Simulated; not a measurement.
The system is HgS.

```
Hg S
1.0
     4.14500    0.00000    0.00000
    -2.07250    3.58968    0.00000
     0.00000    0.00000    9.49600
Hg S
3 3
Direct
  0.28020 0.28020 0.00000
  0.00000 0.71980 0.33333
  0.71980 0.00000 0.66667
  0.51110 0.51110 0.50000
  0.00000 0.48890 0.83333
  0.48890 0.00000 0.16667
```

Measurements of this composition are mostly on another form, of space group No. 152.

Base run:

- Program: an electronic-structure code
- Functional: PBE0
- Potentials or basis: built-in PAW
- Cutoff: 420 eV (not typed: the program's choice for these potentials)
- k mesh: 6 × 6 × 2
- Occupations: fermi-dirac, width 0.05 eV
- Spin: no spin polarisation

Its results: band gap on the k mesh 2.97 eV, direct; pressure 2.4 GPa; largest force 0.062 eV/Å.

Task: The run is repeated on the same cell with these changes: functional from PBE0 to HSE06. What comes out?

Result: Band gap on the k mesh 2.31 eV, direct; pressure 2.5 GPa; largest force 0.074 eV/Å.

Caveats: spin-orbit coupling is left out, which moves the levels of the heavy elements; the PAW data sets come from PBE, with cores solved anew for the run's functional, which leaves a small shift of forces and pressure; the thresholds are loose for stress.

A k mesh can miss the band edges.

Wall-clock times with 6 atoms in the input: PBE0 band structure, 92 s; HSE06 band structure, 1.9 min. They ran on one NVIDIA H100 GPU, with 2 threads of AMD EPYC 7R13 (Zen 3). The times give a sense of scale, and aren't a controlled comparison. The hosts were shared, so the times are rough. The program was a development build.
